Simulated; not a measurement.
TiNi

Computed with an electronic-structure code (plane waves, PAW, 420 eV cutoff): PBE, scalar-relativistic, collinear spin, Γ-centred 12×12×12 mesh, 0.05 eV Gaussian smearing. The datasets are the program's generated set soft_2.

```xyz
2
Lattice="3.0099 0.0000 0.0000 0.0000 3.0099 0.0000 0.0000 0.0000 3.0099" Properties=species:S:1:pos:R:3 pbc="T T T"
Ti    1.5050    1.5050    1.5050
Ni    0.0000    0.0000    0.0000
```

The chain of runs began from a cell as deposited in COD, expanded in volume.

Magnetic state: weakly polarised, site spin moments Ti 0.05 μB.

The cell above was scaled in volume, its shape and atoms being fixed by the lattice's symmetry. Energies are counted from the cell above.

The cell is relaxed to zero pressure at this level.

| V (Å³/atom) | ΔE (meV/atom) | P (GPa) | largest moment (μB) |
| --- | --- | --- | --- |
| 12.88 | 22.7 | 10.2 | 0.00 |
| 13.09 | 11.8 | 7.1 | 0.00 |
| 13.36 | 2.9 | 3.4 | 0.00 |
| 13.63 | 0.0 | 0.1 | 0.05 |
| 13.91 | ? | ? | ? |
| 14.18 | 9.8 | -5.6 | 0.11 |
| 14.59 | 28.8 | -9.2 | 0.15 |
| 15.00 | 56.3 | -12.3 | 0.17 |

(1) Fill in the withheld row.

(2) What do the points give for the equilibrium volume, the bulk modulus and its pressure derivative (third-order Birch–Murnaghan)?

Answers:

(1) ΔE (meV/atom): 2.5, P (GPa): -2.9, largest moment (μB): 0.09.

(2) V0 = 13.64 Å³/atom, B0 = 158 GPa, B0′ = 4.3.

The magnetic state changes along the curve.

B0·V0 = 157.6 GPa × 13.64 Å³ = 13.42 eV/atom sets the scale: near the minimum ΔE ≈ ½ B0 V0 x², with x = V/V0 − 1, and a pressure of 1.6 GPa squeezes the volume by about 1 %. At the ends of the curve: x = −5.5 % predicts 20.6 meV/atom and the run gives 22.7; x = +10.0 % predicts 66.5 meV/atom and the run gives 56.3. The curve is steeper than the parabola on the compressed side and flatter on the expanded side: the bulk modulus rises with pressure.

So small a moment in a metal hangs on mesh and smearing, and semilocal functionals can overstate it, so the real crystal may have none. Site moments are of spin, integrated over atomic spheres.

Timing: 8 of the runs behind this (inputs of 2 atoms) took 5.8 to 21 s of wall time each (median 6.7 s), on 4 threads of Arm Neoverse V1. Launch command: `dft run input.yaml --threads 4 --pin off --max-ram 7168MiB --backend cpu --events-out ev --progress --plain --runs-dir out`. The hosts were shared, so the times are rough. The program was a development build.
